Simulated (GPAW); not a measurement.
# Te2Pt (Moncheite) (P-3m1) in GPAW: notebook

The runs below take Te2Pt (Moncheite) through phonons, with PBEsol.

All numbers are computed with GPAW 26.7.0; they aren't measurements. Logs are shortened: lines on timing, memory, paths and dates and some standing lists are left out, and cuts for length are marked. The log counts tension as positive stress, the text compression.

## Step 1: Starting point

It takes space group P-3m1 (No. 164, trigonal). Conventional cell: a = 4.114 Å, b = 4.114 Å, c = 5.336 Å, α = 90.00°, β = 90.00°, γ = 120.00°. Pt (site symmetry -3m) is surrounded by 6 Te at 2.72 Å. Around Te (site symmetry 3m) lie 3 Pt at 2.72 Å.

## Step 2: Phonons, PBEsol

run.py

```python
import json
import numpy as np
from ase import Atoms
from ase.constraints import FixSymmetry
from ase.io import read, write
from ase.optimize import BFGS
from phonopy import Phonopy
from phonopy.structure.atoms import PhonopyAtoms
from gpaw import GPAW, PW, setup_paths

setup_paths.insert(0, '.')

atoms = read('Te2Pt.xyz')

calc = GPAW(mode=PW(510),
            xc='PBEsol',
            kpts={'size': (6, 6, 5), 'gamma': True},
            occupations={'name': 'fermi-dirac', 'width': 0.05},
            nbands=26,
            convergence={'density': 1e-06, 'eigenstates': 1e-09},
            maxiter=150,
            txt='gpaw.txt')
atoms.calc = calc
atoms.set_constraint(FixSymmetry(atoms))
BFGS(atoms, trajectory='relax.traj', logfile='-').run(fmax=0.005, steps=40)
atoms.set_constraint()
energy = atoms.get_potential_energy()
forces = atoms.get_forces()
stress = atoms.get_stress()
calc.write('gs.gpw')
write('result.traj', atoms)
print('Cell:', atoms.cell.cellpar().round(4))
print(atoms.get_scaled_positions().round(5))

def force_constants(scale):
    unit = PhonopyAtoms(symbols=atoms.get_chemical_symbols(), cell=atoms.cell[:] * scale**(1 / 3),
                        scaled_positions=atoms.get_scaled_positions())
    ph = Phonopy(unit, supercell_matrix=np.diag([1, 1, 1]), primitive_matrix=np.eye(3), symprec=1e-4)
    ph.generate_displacements(distance=0.03)
    forces = []
    for i, sc in enumerate(ph.supercells_with_displacements):
        a = Atoms(sc.symbols, cell=sc.cell, scaled_positions=sc.scaled_positions, pbc=True)
        c = GPAW(mode=PW(510),
                 xc='PBEsol',
                 kpts={'size': (6, 6, 5), 'gamma': True},
                 occupations={'name': 'fermi-dirac', 'width': 0.05},
                 nbands=26,
                 convergence={'density': 1e-06, 'eigenstates': 1e-09},
                 maxiter=150,
                 txt=f'disp-{scale:.3f}-{i:02d}.txt')
        a.calc = c
        f = a.get_forces()
        forces.append(f - f.mean(axis=0))
        print(f'displacement {i}: drift', f.mean(axis=0).round(5), flush=True)
    ph.forces = forces
    ph.produce_force_constants()
    ph.symmetrize_force_constants()
    return ph

qpoints = [[0.0, 0.0, 0.0]]
results = {}
for scale in [1.0]:
    ph = force_constants(scale)
    ph.run_qpoints(qpoints)
    nu = ph.qpoints.frequencies * 33.35641  # THz to cm^-1
    results[f'{scale:.3f}'] = nu.tolist()
    for qp, f in zip(qpoints, nu):
        print(scale, np.round(qp, 4), f.round(2))
json.dump(results, open('phonons.json', 'w'))
```

Te2Pt.xyz

```xyz
3
Lattice="4.1142021277 0.0000000000 0.0000000000 -2.0571010639 3.5630035589 0.0000000000 0.0000000000 0.0000000000 5.3361509392" Properties=species:S:1:pos:R:3 pbc="T T T"
Pt     0.0000000000      0.0000000000      0.0000000000
Te     2.0571010640      1.1876678528      4.0021132044
Te    -0.0000000002      2.3753357061      1.3340377348
```

Potentials or basis: PAW data sets generated in the run's folder for this functional, pw.

On the command line:

```
$ gpaw-setup -f PBEsol Pt Te
$ OMP_NUM_THREADS=1 python run.py
```

gpaw.txt:

```text
__  _  _
 | _ |_)|_||  |
 |__||  | ||/\| - 26.7.0

Input parameters:
  mode=PW(ecut=510.0),
  convergence={'density': 1e-06, 'eigenstates': 1e-09},
  kpts=MonkhorstPack(size=(6, 6, 5), gamma=True),
  maxiter=150,
  nbands=26,
  occupations=Occupations(name='fermi-dirac', width=0.05),
  xc=XC(name='PBEsol')

Diagonalizing LCAO Hamiltonian
Converting LCAO to pw mode

             Te

         Te

       Pt

Atoms  # Å, Bohr magnetons
|   | symbol |        x |        y |        z |    initial magnetic moments |
|---|--------|----------|----------|----------|-----------------------------|
| 0 |     Pt | 0.000000 | 0.000000 | 0.000000 | ( 0.0000,  0.0000,  0.0000) |
| 1 |     Te | 2.057101 | 1.187668 | 4.002113 | ( 0.0000,  0.0000,  0.0000) |
| 2 |     Te | 0.000000 | 2.375336 | 1.334038 | ( 0.0000,  0.0000,  0.0000) |

Unit cell  # Å
| periodic |         x |        y |        z |  lengths |     angles |
|----------|-----------|----------|----------|----------|------------|
|      yes |  4.114202 | 0.000000 | 0.000000 | 4.114202 |  90.000000 |
|      yes | -2.057101 | 3.563004 | 0.000000 | 4.114202 |  90.000000 |
|      yes |  0.000000 | 0.000000 | 5.336151 | 5.336151 | 120.000000 |

Number of symmetries: 12
Symmetry operations  # r_c * U_cc + t_c -> r_c
|    | kind |            matrix            |
|----|------|------------------------------|
|  0 |  σ   |  1, 1, 0,  0,-1, 0,  0, 0, 1 |
|  1 |  S6  |  1, 1, 0, -1, 0, 0,  0, 0,-1 |
|  2 |  E   |  1, 0, 0,  0, 1, 0,  0, 0, 1 |
|  3 |  C2  |  1, 0, 0, -1,-1, 0,  0, 0,-1 |
|  4 |  C2  |  0, 1, 0,  1, 0, 0,  0, 0,-1 |
|  5 |  C3  |  0, 1, 0, -1,-1, 0,  0, 0, 1 |
|  6 |  S6  |  0,-1, 0,  1, 1, 0,  0, 0,-1 |
|  7 |  σ   |  0,-1, 0, -1, 0, 0,  0, 0, 1 |
|  8 |  σ   | -1, 0, 0,  1, 1, 0,  0, 0, 1 |
|  9 |  i   | -1, 0, 0,  0,-1, 0,  0, 0,-1 |
| 10 |  C3  | -1,-1, 0,  1, 0, 0,  0, 0, 1 |
| 11 |  C2  | -1,-1, 0,  0, 1, 0,  0, 0,-1 |

BZ-sampling:
  Number of BZ points: 180
  Number of IBZ points: 27

  Monkhorst-Pack size: [6, 6, 5]
  Monkhorst-Pack shift: [0.08333333333333333, 0.08333333333333333, 0.0]

K-points  # in reciprocal-cell coordinates
|     |                                coordinates |     weight |
|-----|--------------------------------------------|------------|
|   0 | (  0.00000000,   0.00000000,   0.00000000) | 0.00555556 |
|   1 | (  0.00000000,   0.00000000,   0.20000000) | 0.01111111 |
|   2 | (  0.00000000,   0.00000000,   0.40000000) | 0.01111111 |
|   3 | (  0.16666667,   0.00000000,  -0.40000000) | 0.03333333 |
|   4 | (  0.16666667,   0.00000000,  -0.20000000) | 0.03333333 |
|   5 | (  0.16666667,   0.00000000,   0.00000000) | 0.03333333 |
|   6 | (  0.16666667,   0.00000000,   0.20000000) | 0.03333333 |
|   7 | (  0.16666667,   0.00000000,   0.40000000) | 0.03333333 |
|   8 | (  0.33333333,  -0.16666667,   0.00000000) | 0.03333333 |
|   9 | (  0.33333333,  -0.16666667,   0.20000000) | 0.06666667 |
| ... |                                            |            |
|  26 | (  0.50000000,   0.50000000,   0.40000000) | 0.03333333 |

Plane wave coefficients: 2069
Cutoff: 510.0 eV

Spin-components: 1 (collinear spins)
Bands:           26
Projectors:      16
Spin-degeneracy: 2
Datatype:        complex128

Parallelization:
  kpt:    1
  domain: 1
  band:   1

Density:
  Valence electrons: 28.0
  Components: 1
  Grid points: [24 24 28]
  Charge: 0.0  # |e|

Potential:
  Grid points: [24 24 28]

species:
  Pt:
    name:    Platinum
    Z:       78.0
    valence: 16
    core:    62
    charge:  0.0  # [|e|]
    compensation charges:
      type: gauss
      rc: 0.41  # [Å]
      lmax: 2
    cutoffs:
      filter: 2.26  # [Å]
      core: 2.26  # [Å]
    projectors
    | kind |    occ | energy [eV] | rcut [Å] |
    |------|--------|-------------|----------|
    |   6s |  1.000 |      -5.666 |    1.307 |
    |   5p |  6.000 |     -56.073 |    1.371 |
    |   6p |  0.000 |      -0.783 |    1.371 |
    |   5d |  9.000 |      -6.179 |    1.307 |
    |    s |        |      21.545 |    1.307 |
    |    d |        |      21.032 |    1.307 |

    Using partial waves for Pt as LCAO basis

  Te:
    name:    Tellurium
    Z:       52.0
    valence: 6
    core:    46
    charge:  0.0  # [|e|]
    compensation charges:
      type: gauss
      rc: 0.36  # [Å]
      lmax: 2
    cutoffs:
      filter: 2.09  # [Å]
      core: 3.17  # [Å]
    projectors
    | kind |    occ | energy [eV] | rcut [Å] |
    |------|--------|-------------|----------|
    |   5s |  2.000 |     -15.132 |    1.180 |
    |   5p |  4.000 |      -5.970 |    1.196 |
    |    s |        |      12.080 |    1.180 |
    |    p |        |      21.241 |    1.196 |
    |    d |        |       0.000 |    1.238 |

    Using partial waves for Te as LCAO basis

Reference energy: -869659.408158  # eV

eigensolver:
  PPCG
  Converge bands: occupied
  niter=2

density mixing:
  MSR1-Mixer
  Pratt-step length: 0.05
  Maximum mixing coefficient: 0.75
  Old densities: 10
  SVD Regularization: 0.005
  Good broyden scale: 1.0
  Trust region scale: 1.0
  Backstep threshold: 4.0
  History deletion threshold: 6.0
  Fourier metric: weight=20.0, sigma=0.015

occupation numbers:
  Fermi-Dirac:
    width: 0.0500  # eV

poisson solver:
  ecut: 4080.0  # eV

xc functional:
  name: PBEsol with 2 nearest neighbor stencil

convergence criteria:
- Maximum integral of absolute [dens]ity change: 1e-06 electrons / valence electron
- Maximum integral of absolute [eigenst]ate change: 1e-09 eV^2 / valence electron
- Maximum [total energy] change in last 3 cyles: 0.0005 eV / valence electron
maximum number of iterations: 150

SCF iterations
|iter     | |      energy | eigst |  dens |
|---------|-|-------------|-------|-------|
|iter:   1| |  -16.205136 | +0.19 |       |
|iter:   2| |  -16.043078 | -1.92 | -1.15 |
|iter:   3| |  -15.712957 | -2.16 | -1.20 |
|iter:   4| |  -15.667006 | -3.05 | -1.55 |
|iter:   5| |  -15.662008 | -3.73 | -2.04 |
|iter:   6| |  -15.661813c| -4.54 | -2.59 |
|iter:   7| |  -15.661832c| -5.21 | -3.13 |
|iter:   8| |  -15.661844c| -6.33 | -3.79 |
|iter:   9| |  -15.661845c| -7.85 | -4.61 |
|iter:  10| |  -15.661846c| -8.39 | -4.94 |
|iter:  11| |  -15.661846c| -9.50c| -6.05c|

Converged in 11 steps
Energy contributions relative to reference atoms: (reference = -869659.408158)

Energy contributions:
  Kinetic:          -8.792945
  Coulomb:           5.657183
  Zero:             -0.360523
  External:          0.000000
  Xc:              -12.159660
  Entropy:          -0.011803
  Spinorbit:         0.000000
  ----------------------------
  Free energy:     -15.667748
  Extrapolated:    -15.661846

dipole moment: (-7.064159, -12.235482, -18.324533)  # |e|*Ang

Fermi level: 7.587
Eigenvalues  # (at kpt = [0.000, 0.000, 0.000])
| band index |      eig [eV] | occ [0-2] |
|------------|---------------|-----------|
|          0 |       -45.755 |     2.000 |
|        ... |               |           |
|          5 |         1.333 |     2.000 |
|          6 |         2.107 |     2.000 |
|          7 |         2.107 |     2.000 |
|          8 |         4.038 |     2.000 |
|          9 |         4.038 |     2.000 |
|         10 |         5.148 |     2.000 |
[... 36 lines left out ...]
Unit cell  # Å
| periodic |         x |        y |        z |  lengths |     angles |
|----------|-----------|----------|----------|----------|------------|
|      yes |  4.114202 | 0.000000 | 0.000000 | 4.114202 |  90.000000 |
|      yes | -2.057101 | 3.563004 | 0.000000 | 4.114202 |  90.000000 |
|      yes |  0.000000 | 0.000000 | 5.336151 | 5.336151 | 120.000000 |

convergence criteria:
- Maximum integral of absolute [dens]ity change: 1e-06 electrons / valence electron
- Maximum integral of absolute [eigenst]ate change: 1e-09 eV^2 / valence electron
- Maximum [total energy] change in last 3 cyles: 0.0005 eV / valence electron
maximum number of iterations: 150

SCF iterations
|iter     | |      energy | eigst |  dens |
|---------|-|-------------|-------|-------|
|iter:   1| |  -15.662208c| -5.05 |       |
|iter:   2| |  -15.662203c| -7.38 | -3.75 |
|iter:   3| |  -15.662188c| -7.29 | -3.82 |
|iter:   4| |  -15.662189c| -7.69 | -4.24 |
|iter:   5| |  -15.662187c| -8.48 | -4.59 |
|iter:   6| |  -15.662188c| -9.27c| -4.88 |
|iter:   7| |  -15.662188c| -9.29c| -5.36 |
|iter:   8| |  -15.662188c| -9.63c| -5.76 |
|iter:   9| |  -15.662188c|-10.41c| -6.63c|

Converged in 9 steps
Energy contributions relative to reference atoms: (reference = -869659.408158)

Energy contributions:
  Kinetic:          -8.643870
  Coulomb:           5.528827
  Zero:             -0.360931
  External:          0.000000
  Xc:              -12.180322
  Entropy:          -0.011783
  Spinorbit:         0.000000
  ----------------------------
  Free energy:     -15.668079
  Extrapolated:    -15.662188

dipole moment: (-7.064369, -12.235846, -18.325079)  # |e|*Ang

Fermi level: 7.590
Eigenvalues  # (at kpt = [0.000, 0.000, 0.000])
| band index |      eig [eV] | occ [0-2] |
|------------|---------------|-----------|
|          0 |       -45.757 |     2.000 |
|        ... |               |           |
|          5 |         1.334 |     2.000 |
|          6 |         2.100 |     2.000 |
|          7 |         2.100 |     2.000 |
|          8 |         4.035 |     2.000 |
|          9 |         4.035 |     2.000 |
|         10 |         5.150 |     2.000 |
[... 36 lines left out ...]
Unit cell  # Å
| periodic |         x |        y |        z |  lengths |     angles |
|----------|-----------|----------|----------|----------|------------|
|      yes |  4.114202 | 0.000000 | 0.000000 | 4.114202 |  90.000000 |
|      yes | -2.057101 | 3.563004 | 0.000000 | 4.114202 |  90.000000 |
|      yes |  0.000000 | 0.000000 | 5.336151 | 5.336151 | 120.000000 |

convergence criteria:
- Maximum integral of absolute [dens]ity change: 1e-06 electrons / valence electron
- Maximum integral of absolute [eigenst]ate change: 1e-09 eV^2 / valence electron
- Maximum [total energy] change in last 3 cyles: 0.0005 eV / valence electron
maximum number of iterations: 150

SCF iterations
|iter     | |      energy | eigst |  dens |
|---------|-|-------------|-------|-------|
|iter:   1| |  -15.663439c| -3.49 |       |
|iter:   2| |  -15.663352c| -5.83 | -2.98 |
|iter:   3| |  -15.663175c| -5.90 | -3.04 |
|iter:   4| |  -15.663180c| -5.77 | -3.29 |
|iter:   5| |  -15.663133c| -6.25 | -3.58 |
|iter:   6| |  -15.663135c| -7.12 | -3.91 |
|iter:   7| |  -15.663135c| -8.71 | -4.50 |
|iter:   8| |  -15.663135c| -9.12c| -4.85 |
|iter:   9| |  -15.663135c| -9.90c| -5.80 |
|iter:  10| |  -15.663135c|-10.80c| -6.30c|

Converged in 10 steps
Energy contributions relative to reference atoms: (reference = -869659.408158)

Energy contributions:
  Kinetic:          -7.730818
  Coulomb:           4.743192
  Zero:             -0.363301
  External:          0.000000
  Xc:              -12.306355
  Entropy:          -0.011706
  Spinorbit:         0.000000
  ----------------------------
  Free energy:     -15.668988
  Extrapolated:    -15.663135

dipole moment: (-7.065607, -12.237991, -18.328291)  # |e|*Ang

Fermi level: 7.609
Eigenvalues  # (at kpt = [0.000, 0.000, 0.000])
| band index |      eig [eV] | occ [0-2] |
|------------|---------------|-----------|
|          0 |       -45.775 |     2.000 |
|        ... |               |           |
|          5 |         1.340 |     2.000 |
|          6 |         2.060 |     2.000 |
|          7 |         2.060 |     2.000 |
|          8 |         4.016 |     2.000 |
|          9 |         4.017 |     2.000 |
|         10 |         5.162 |     2.000 |
[... 8 lines left out ...]
|         19 |        13.479 |     0.000 |
|         20 |        16.642 |     0.000 |
|        ... |               |           |
|         25 |        17.617 |     0.000 |

No gap
No difference between direct/indirect transitions

Forces  # eV/Ang
|        x |        y |        z |
|----------|----------|----------|
|  0.00000 |  0.00000 |  0.00000 |  # Pt   0
| -0.00000 |  0.00000 | -0.00140 |  # Te   1
| -0.00000 | -0.00000 |  0.00140 |  # Te   2

Stress tensor  # eV/Ang^3
|         x |         y |        z |
|-----------|-----------|----------|
|  0.030924 | -0.000000 | 0.000000 |
| -0.000000 |  0.030924 | 0.000000 |
|  0.000000 |  0.000000 | 0.017464 |

# Writing to gs.gpw (mode='')
```

It took 5.2 min on 1 thread of Intel Xeon Platinum 8488C (Sapphire Rapids), shared host; peak memory 0.49 GiB.

Results:

* Free energy: -15.6690 eV
* Pressure after relaxing: -4.2 GPa
* Band gap on the k mesh: none (metal or under the smearing width)
* Highest phonon frequency at Γ: 157 cm⁻¹

Stress tensor (GPa, compression positive):
```
-4.95  0.00  0.00
 0.00 -4.95  0.00
 0.00  0.00 -2.80
```

Final structure:
```
Pt Te
1.0
     4.11420    0.00000    0.00000
    -2.05710    3.56300    0.00000
     0.00000    0.00000    5.33615
Pt Te
1 2
Direct
  0.00000 0.00000 0.00000
  0.66667 0.33333 0.75210
  0.33333 0.66667 0.24790
```

Levels at points of the mesh, in eV from the Fermi level:
| k point | band 12 | band 13 | band 14 | band 15 | band 16 | band 17 |
| --- | --- | --- | --- | --- | --- | --- |
| (0.00, 0.00, 0.00) | -0.54 | -0.54 | 1.12 | 1.12 | 1.22 | 2.85 |
| (0.50, 0.50, 0.00) | -3.25 | -3.11 | -2.72 | 0.26 | 2.35 | 3.53 |

Phonon frequencies in cm⁻¹ (negative: imaginary):
```tsv
q point	frequencies
(0.000, 0.000, 0.000)	0 0 0 97 97 148 156 156 157
```

Caveat: the cell is more than 3 GPa from zero pressure, which shifts response properties; the cutoff is short for stress and forces, so pressures can be off by a GPa or more. The run has no spin-orbit coupling, so splittings on Pt, Te are missing.

(Part 1 of 2 ends here.)
